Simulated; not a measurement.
Method: DFT PBE, scalar-relativistic, plane waves, PAW. All cells share a 420 eV cutoff and Γ-centred k meshes spaced at most 0.3 Å⁻¹ (0.19 for metals, 2π included).

All energies are static (0 K, no zero-point motion). Larger cells and other orderings weren't all tried, so the list isn't exhaustive. The k mesh leaves about 4 meV/atom of noise in metals. No run is spin-polarised.

21 distinct structures were compared, and only named types are asked about.

**Question.** Which is lower for Sc, the samarium (9R) or the dhcp structure, and by how much?

**Answer.** The samarium (9R) structure, by 9 meV/atom. It takes 24.6 Å³/atom against 24.6.

**Question.** Which is lower for Sc, the hcp or the beta-tungsten (A15) structure, and by how much?

**Answer.** The hcp structure, by 242 meV/atom. It takes 24.6 Å³/atom against 25.5.

**Question.** Which is lower for Sc, the dhcp or the fcc structure, and by how much?

**Answer.** The dhcp structure, by 24 meV/atom. It takes 24.6 Å³/atom against 24.6.

Time and hardware: 48 of the runs behind this (PBE cell relaxation) needed 2.9 s to 4.6 min of wall time each (median 39 s), on 1 to 4 threads of various Arm Neoverse and Intel Xeon processors (where recorded). Some hosts were shared with other jobs. The program was a development build.
